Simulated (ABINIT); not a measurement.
Crystal: P2W.

```
W P
1.0
     1.58245   -5.57995    0.00000
     1.58245    5.57995    0.00000
     0.00000    0.00000    4.97320
W P
2 4
Direct
  0.09314 0.90686 0.50000
  0.90686 0.09314 0.00000
  0.29800 0.70200 0.30030
  0.70200 0.29800 0.80030
  0.42990 0.57010 0.61670
  0.57010 0.42990 0.11670
```

```yaml
Program: ABINIT 10.8.3 (patched build)
Task: single point
Functional: PBE
Potentials_or_basis: JTH PAW PBE v2.0
Cutoff: 544 eV
k_mesh: 9 × 9 × 6
Occupations: fermi-dirac, width 0.05 eV
Spin: no spin polarisation
```

On this cell: pressure 3.6 GPa; largest force 0.129 eV/Å; band gap on the k mesh none (metal or under the smearing width).

The same run follows on a disturbed copy (atoms moved at random, drawn with an rms of 0.05 Å):

```
W P
1.0
     1.58245   -5.57995    0.00000
     1.58245    5.57995    0.00000
     0.00000    0.00000    4.97320
W P
2 4
Direct
  0.06642 0.88734 0.49551
  0.92087 0.10496 0.99192
  0.28240 0.69175 0.29657
  0.69402 0.29727 0.80412
  0.42522 0.55715 0.60210
  0.56825 0.43002 0.11998
```

What does the disturbed cell give?

The energy (extrapolated to zero smearing) moves by +31.7 meV/atom; pressure 5.0 GPa; largest force 1.735 eV/Å; band gap on the k mesh none (metal or under the smearing width).

Forces on the atoms (eV/Å):
```
W    1.166 -1.258  0.259
W   -1.053  0.669  0.246
P    0.251 -0.439 -0.242
P   -0.112 -0.660 -0.506
P   -0.062  1.416  0.727
P   -0.190  0.271 -0.484
```

Stress tensor (GPa, compression positive):
```
 5.11 -0.79  0.51
-0.79  5.21  1.26
 0.51  1.26  4.60
```

Of two timed runs behind this (PBE single point; inputs of 6 atoms), the shorter took 88 s of wall time and the longer 4.1 min, on 4 MPI ranks of Arm Neoverse V2. Launch command: `mpirun --bind-to none -np 4 abinit run.abi > log 2>&1`. The hosts were shared with other jobs, which can slow a run.
